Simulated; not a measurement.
Field gradients of SnH8N2Cl6 from run to run

Cell of run 1: a structure deposited in the COD, atoms as given.

Space group Fm-3m (No. 225); a = 10.0640 Å.

| site | Wyckoff | site symmetry | x | y | z |
| --- | --- | --- | --- | --- | --- |
| Sn | 4a | m-3m | 0.0000 | 0.0000 | 0.0000 |
| H | 32f | .3m | 0.3070 | 0.3070 | 0.3070 |
| N | 8c | -43m | 0.2500 | 0.2500 | 0.2500 |
| Cl | 24e | 4m.m | 0.5000 | 0.2413 | 0.5000 |

One atom of each set is listed; the run and its k-mesh use a cell of 17 atoms with edges of 7.12, 7.12, 7.12 Å.

Relaxed positions (PBE, cell held):

Sn (0.0000, 0.0000, 0.0000)
H (0.3092, 0.3092, 0.3092)
N (0.2500, 0.2500, 0.2500)
Cl (0.5000, 0.2449, 0.5000)

All runs are DFT with the program (plane waves and PAW, scalar-relativistic unless spin–orbit coupling is named, Γ-centred meshes, Fermi–Dirac smearing where given) in this cell.

Run 1: PBE, atoms as given; 420 eV, 5×5×5 k-points, smearing 0.02 eV.
Run 2: PBE, atoms relaxed; 420 eV, 5×5×5 k-points, smearing 0.02 eV.
Run 3: r2SCAN, at the relaxed atoms; 500 eV, 5×5×5 k-points, smearing 0.02 eV.

| run | H V_zz (η) | Cl V_zz (η) |
| --- | --- | --- |
| 1 | 3.93 (0.00) | 16.31 (0.00) |
| 2 | ? | ? |
| 3 | 2.97 (0.00) | 16.43 (0.00) |

V_zz in 10²¹ V/m²; 2 of the 4 sets of like atoms are followed.

Task: Estimate the row of run 2.

Result: H: 3.04 (0.00); Cl: 17.01 (0.00). It lies nearest to run 3, from whose tensors on these sites it differs by 0.57 at most (largest principal value of the difference, on Cl). Taken one at a time, the positions of the atoms (as given or relaxed) move the tensors on these sites by up to 0.89 (largest principal value of the change, on H), the functional (r2SCAN with its higher cutoff) by 0.57 (Cl).

Without spin–orbit coupling (the program notes it for Sn) the gradients can shift by some per cent, and by up to a factor of two, as the program warns. The lattice is static: at room temperature ammonium may turn and average the couplings of its hydrogen. In runs 1, 3 the atoms aren't at the calculated equilibrium (largest force 1.7, 0.31 eV/Å).

Run times: 3 timed runs behind this (inputs of 17 atoms) needed 5.5 to 12 s of wall time each, on one thread of AMD EPYC 9R45 (Zen 5). Launch command: `dft run input.yaml --threads 1 --pin off --max-ram 2560MiB --backend cpu --events-out ev --progress --plain --runs-dir out`. The hosts were shared, and the program was a development build.
